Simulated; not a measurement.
**Energy ranking of Zr₅Al₃ structures**

These are results of DFT PBE, scalar-relativistic, plane waves, PAW, not measurements. All cells share a 420 eV cutoff and Γ-centred k meshes spaced at most 0.3 Å⁻¹ (0.19 for metals, 2π included).

These are static lattice energies at zero pressure. The comparison covers the computed candidates alone. For metals, differences of a few meV/atom aren't resolved. No run is spin-polarised.

| # | started from | space group | atoms | V (Å³/atom) | ΔE (meV/atom) | gap on mesh (eV) |
| --- | --- | --- | --- | --- | --- | --- |
| 1 | database cell | I4/mcm (No. 140) | 16 | 20.7 | 0 | 0.00 |
| 2 | database cell | P6_3/mcm (No. 193) | 16 | 20.8 | 19 | 0.00 |

The lowest structure: Space group I4/mcm (No. 140), tetragonal, a = 11.068 Å, c = 5.396 Å. Zr on Wyckoff site b (2 atoms of the primitive cell) has 2 Zr at 2.70 Å, 4 Al at 2.89 Å and 8 Zr at 3.50 Å; Zr on Wyckoff site k (8 atoms of the primitive cell) has 6 Al at 2.91–3.14 Å, 3 Zr at 3.16–3.21 Å and 6 Zr at 3.48–3.65 Å; Al on Wyckoff site a (2 atoms of the primitive cell) is coordinated by 2 Al at 2.70 Å and 8 Zr at 2.91 Å; around Al on Wyckoff site h (4 atoms of the primitive cell) lie 10 Zr at 2.89–3.14 Å. Its energy against the elements is -0.37 eV/atom. The zero of energy is the lowest elemental structures computed at the same level; no fitted shifts are applied.

```xyz
16
Lattice="-5.5342 5.5342 2.6981 5.5342 -5.5342 2.6981 5.5342 5.5342 -2.6981" Properties=species:S:1:pos:R:3 pbc="T T T"
Zr    0.0000    5.5342    1.3491
Zr    5.5342    0.0000    1.3491
Zr    6.4054    3.1077    0.0000
Zr    3.1077    4.6629    0.0000
Zr    2.4265    0.8712    2.6981
Zr   -0.8712    2.4265    2.6981
Zr    8.6418    0.8712    0.0000
Zr   -3.1077    4.6629    2.6981
Zr    4.6629    3.1077    2.6981
Zr    0.8712    2.4265    0.0000
Al    0.0000    0.0000    1.3491
Al    0.0000    0.0000    4.0472
Al    1.8073    3.7269    2.6981
Al    3.7269   -1.8073    2.6981
Al    1.8073    7.3414    0.0000
Al    3.7269    1.8073    0.0000
```

The second: Space group P6_3/mcm (No. 193), hexagonal, a = 8.330 Å, c = 5.544 Å. Around Zr on Wyckoff site d (4 atoms of the primitive cell) lie 2 Zr at 2.77 Å, 6 Al at 2.91 Å and 6 Zr at 3.53 Å; Zr on Wyckoff site g (6 atoms of the primitive cell) has 2 Al at 2.86 Å, 3 Al at 3.06 Å and 10 Zr at 3.41–3.53 Å; Al has 9 Zr at 2.86–3.06 Å and 2 Al at 3.29 Å.

Timing: 6 of the runs behind this needed 1.9 s to 13 min of wall time each (median 51 s), on one thread of Arm Neoverse V2 or Intel Xeon Platinum 8259CL (Skylake/Cascade Lake), where recorded. Launch command of the longest: `dft run input.yaml --threads 1 --pin off --max-ram 2560MiB --backend cpu --events-out ev --progress --plain --runs-dir out`. Some hosts were shared, so the times are rough. The program was a development build.
